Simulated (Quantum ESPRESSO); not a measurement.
# SiC (Moissanite 3C): zone-centre phonons and dielectric response under several settings

```
CELL_PARAMETERS angstrom
0.00000 2.17900 2.17900
2.17900 0.00000 2.17900
2.17900 2.17900 0.00000
ATOMIC_POSITIONS crystal
Si 0.00000 0.00000 0.00000
C 0.75000 0.75000 0.75000
```

All runs used Quantum ESPRESSO 7.5; potentials PseudoDojo 0.4.1 SR PBE standard; k mesh 6 × 6 × 6, shifted; relaxed cell; no spin polarisation; cutoff 1116 eV; occupations smeared at first, fixed for the response.

```csv
level,volume (Å³/atom),lowest optical mode without the field (cm⁻¹),highest mode with the field (cm⁻¹),ε∞ (mean),Born charge of atom 1 (e)
PBE+D2,?,?,?,?,?
PBE+D3(BJ),10.28,796,967,6.91,2.70
rPW86PBE+rVV10,10.71,762,929,6.88,2.67
```

**Question.** What stands in the row left open?

**Answer.** Volume 10.32 Å³/atom; lowest optical mode without the field 793 cm⁻¹; highest mode with the field 963 cm⁻¹; ε∞ 6.92; Born charge of atom 1 2.70 e.

Caveats: the potentials were made for another functional, which shifts forces and pressure (some runs).

Cost: 3 timed runs behind this took 77 s to 2.8 min of wall time each, on one thread of Intel Xeon Platinum 8375C (Ice Lake). For example: PBE+D2 phonon run, 77 s. The hosts were shared with other jobs.
